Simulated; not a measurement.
## LiMoN2: pressure and energy above lowest point against volume scale

Results calculated with an electronic-structure code, not measured. Free energy against uniform scaling of the volume at fixed shape and fractions; periodic cell, basis, potentials, k mesh and filling as listed.

The cell before it is scaled or strained (space group R3m, No. 160):
```
cell vectors (Å)
   1.4457     0.8347     5.2990
  -1.4457     0.8347     5.2990
   0.0000    -1.6693     5.2990
atoms (fractions of the cell vectors)
Li  0.41360  0.41360  0.41360
Mo  0.58592  0.58592  0.58592
N   0.84262  0.84262  0.84262
N   0.99655  0.99655  0.99655
```

Settings of every row: functional LDA; dispersion none; potentials PAW; wave cutoff 476.2 eV; density cutoff 1904.8 eV; k mesh 9x9x9; k shift 0x0x0; occupations fermi dirac; smearing width 0.1 eV; spin none.

Limits: coarse k mesh, up to 40 meV an atom off; odd electron count without spin; the cell comes from a prototype or a list of computed structures and needn't be the stable phase.

```
row  volume scale  V (Å³/atom)  pressure (GPa)  energy above lowest point (meV/atom)
  1           0.9        8.632           21.67                                  38.7
  2         0.925        8.872           12.39                                  13.4
  3          0.95        9.112            4.29                                     1
  4         0.975        9.351           -2.77                                     0
  5             1        9.591           -8.94                                   8.9
  6         1.025        9.831               ?                                     ?
  7          1.05       10.071             -19                                  51.4
  8         1.075       10.311          -23.08                                  82.9
  9           1.1        10.55          -26.62                                 120.2
```

Question: what pressure and energy above lowest point should row 6 give?

Worked fit of pressure. Take u = (V_r/V)^(2/3) − 1 with V_r = 9.471 Å³ an atom, which is twice the finite (Eulerian) strain; such expansions in the strain, on which the Birch-Murnaghan equation of state is built, carry the rest volume and the bulk modulus. The shown rows have u = 0.06379, 0.04452, 0.0261, 0.00854, -0.00836, -0.04012, -0.05508, -0.0694. Least squares give pressure = −5.954 + 365.06 × u + 1020.5 × u² + 722 × u³ GPa; a parabola predicts inner rows, each left out in turn, worse (root mean square 0.05 against 0.0099 GPa). The rows lie off it by 0.00, 0.01, 0.01, -0.01, 0.00, 0.00, 0.01, 0.00. The pressure vanishes at u = 0.0156, or V = 9.253 Å³ an atom, and there the bulk modulus at fixed shape and fractions is B = −V dP/dV = (2/3)(1 + u) dP/du = 269 GPa. Letting shape and atoms relax would as a rule lower it, by much in layered, chain or molecular crystals. The withheld row has u = -0.02456, so the fit gives −5.954 + 365.06 × (-0.02456) + 1020.5 × (-0.02456)² + 722 × (-0.02456)³ = -14.32 GPa.

The calculation gave -14.32 GPa. The fit meets it to the printed digit.

Worked fit of energy above lowest point. Take u = (V_r/V)^(2/3) − 1 with V_r = 9.471 Å³ an atom, which is twice the finite (Eulerian) strain; such expansions in the strain, on which the Birch-Murnaghan equation of state is built, carry the rest volume and the bulk modulus. The shown rows have u = 0.06379, 0.04452, 0.0261, 0.00854, -0.00836, -0.04012, -0.05508, -0.0694. Least squares give energy above lowest point = 3.28 − 526.7 × u + 16825 × u² + 2116 × u³ meV/atom; a parabola predicts inner rows, each left out in turn, worse (root mean square 0.17 against 0.073 meV/atom). The rows lie off it by 0.0, 0.0, 0.0, 0.0, 0.0, 0.0, -0.1, 0.0. Its lowest point lies at u = 0.0156, or V = 9.254 Å³ an atom, and the curvature there gives the bulk modulus at fixed shape and fractions, B = (4/9)(1 + u)² E″(u)/V = 269 GPa. Letting shape and atoms relax would as a rule lower it, by much in layered, chain or molecular crystals. The withheld row has u = -0.02456, so the fit gives 3.28 − 526.7 × (-0.02456) + 16825 × (-0.02456)² + 2116 × (-0.02456)³ = 26.3 meV/atom.

The calculation gave 26.4 meV/atom. The fit lies 0.1 meV/atom (0.083 % of the column's range) below it, one unit of the last digit.

Time and hardware: 9 timed runs behind this (inputs of 4 atoms) took 4.3 to 4.7 s of wall time each (median 4.5 s), on one thread of Arm Neoverse V2. The hosts were shared, and the program was a development build.
